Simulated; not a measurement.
## Property card for BaBiO3

Level of theory: DFT r2SCAN, scalar-relativistic, plane waves, PAW.

Plane waves to 500 eV, a k mesh through Γ of 8×8×8 on the computed 10-atom cell and Gaussian smearing (0.01 eV); no spin polarisation.

The structure is relaxed at this level of theory with its symmetry kept. Whether it is the stable form of this composition wasn't checked.

Space group C2/m (No. 12). a = 10.640 Å, b = 6.151 Å, c = 6.208 Å, α = 90.00°, β = 125.32°, γ = 90.00°
```
atom site symmetry x y z
  Ba    4i m  0.7489  0.5000  0.7424
  Bi    2a       2/m  0.0000  0.0000  0.0000
  Bi    2d       2/m  0.5000  0.0000  0.5000
   O    8j         1  0.4604  0.7577  0.6989
   O    4i m  0.2606  0.0000  0.1888
```

| Property | Result |
| --- | --- |
| Space group | C2/m (No. 12) |
| Volume per atom | 16.57 Å³ |
| Formation energy from the elements' standard states (uncorrected) | -1.995 eV/atom |
| Generalised Kohn–Sham band gap | 0.29 eV, indirect from (0.245, -0.245, -0.500) to A |
| Löwdin character of the top 1 eV of the valence band | O 2p 72 %, Bi 6s 20 % |
| Löwdin character of the lowest 1 eV of the conduction band | O 2p 50 %, Bi 6s 26 %, Bi 6p 15 % |
| Electron masses at the edge by Cartesian direction of the standard setting (m_e; degenerate bands sorted by energy; no spin-orbit coupling) | x: 0.38; y: 0.36; z: 0.14 |
| Hole masses at the edge by Cartesian direction of the standard setting (m_e; degenerate bands sorted by energy; no spin-orbit coupling) | x: 1.2; y: 0.43; z: 0.61 |
| Bader charges (e) | Ba (2 in the cell) 1.60, Bi (1 in the cell) 2.02, Bi (1 in the cell) 2.49, O (4 in the cell) -1.29, O (2 in the cell) -1.28 |

Spin-orbit coupling is left out, which matters for the bands of heavy elements.

Cost: 3 runs of about 13 core-minutes in all, on Intel Xeon Platinum 8488C (Sapphire Rapids) (shared hosts).